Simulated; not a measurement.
The system is Ta2CN.

```
Ta N C
1.0
     3.14677    0.00000    0.00000
     0.00000    3.14677    0.00000
     0.00000    0.00000    4.45770
Ta N C
2 1 1
Direct
  0.50000 0.50000 0.50000
  0.00000 0.00000 0.00000
  0.50000 0.50000 0.00000
  0.00000 0.00000 0.50000
```

The cell comes from a database or a generator and needn't be the stable form of this composition.

```yaml
Program: an electronic-structure code
Task: single point
Functional: PBEsol
Potentials_or_basis: built-in PAW
Cutoff: "420 eV (not typed: the program's choice for these potentials)"
k_mesh: 8 × 8 × 6
Occupations: fermi-dirac, width 0.05 eV
Spin: no spin polarisation
```

On this cell: pressure -10.2 GPa; largest force under 0.003 eV/Å; band gap on the k mesh none (metal or under the smearing width).

The same run follows on a disturbed copy (atoms moved at random, drawn with an rms of 0.05 Å):

```
Ta N C
1.0
     3.14677    0.00000    0.00000
     0.00000    3.14677    0.00000
     0.00000    0.00000    4.45770
Ta N C
2 1 1
Direct
  0.51353 0.50333 0.50020
  0.00263 0.01421 0.00434
  0.50680 0.49791 0.00964
  0.00518 0.99215 0.50419
```

What does the disturbed cell give?

The energy (extrapolated to zero smearing) moves by +8.0 meV/atom; pressure -9.6 GPa; largest force 0.563 eV/Å; band gap on the k mesh none (metal or under the smearing width).

Forces in eV/Å, atoms in the order of the input:
```
Ta  -0.343 -0.332  0.293
Ta   0.159 -0.516 -0.052
N   -0.091  0.362 -0.315
C    0.275  0.486  0.074
```

Stress tensor (GPa, compression positive):
```
 -9.46   0.02  -0.01
  0.02  -9.33   0.08
 -0.01   0.08 -10.07
```

Caveats: the PAW data sets come from PBE, with cores solved anew for the run's functional, which leaves a small shift of forces and pressure.

Time and hardware: of two timed runs behind this (PBEsol single point; inputs of 4 atoms), the shorter needed 3.5 s of wall time and the longer 18 s, on one thread of Intel Xeon at 2.3 GHz. Launch command: `dft run input.yaml --threads 1 --pin off --max-ram 3584MiB --backend cpu --events-out ev --progress --plain --runs-dir out`. The hosts were shared, and the program was a development build.
